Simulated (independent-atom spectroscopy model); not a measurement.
X-ray fluorescence of Sr₂SnO₄

Material: Sr₂SnO₄, density 5.821 g/cm³ (from a cell in the Crystallography Open Database). Simulated primary fluorescence of a thick homogeneous sample (Sherman equation, xraylib cascade cross sections); no secondary enhancement or detector response. Only a fixed set of main lines is modelled (Kα, Kβ; from Sc Lℓ, Lη, Lα, Lβ1-4,6,15, Lγ1-3; from Gd Mα and Mβ, which are rough), and Siegbahn partners within 80 eV are merged at their weighted mean. Lines under 1 keV or 0.3 % are left out.

Conditions: 40 keV photons, incidence 45°, take-off 45° from the surface.

| energy (keV) | assignment | relative intensity | depth (μm) |
| --- | --- | --- | --- |
| 3.443 | Sn Lα1,2 | 0.40 | 1.7 |
| 14.142 | Sr Kα1,2 | 74.7 | 29 |
| 15.832 | Sr Kβ1,3 | 14.6 | 36 |
| 16.085 | Sr Kβ2 | 1.9 | 37 |
| 25.044 | Sn Kα2 | 52.6 | 37 |
| 25.271 | Sn Kα1 | 100.0 | 38 |
| 28.471 | Sn Kβ1,3 | 34.2 | 46 |
| 29.111 | Sn Kβ2 | 6.6 | 48 |

The depth is the 1/e sampling depth of each line in this geometry.

No peak is listed for O: its lines are not excited, lie outside the range or fall under the cut.
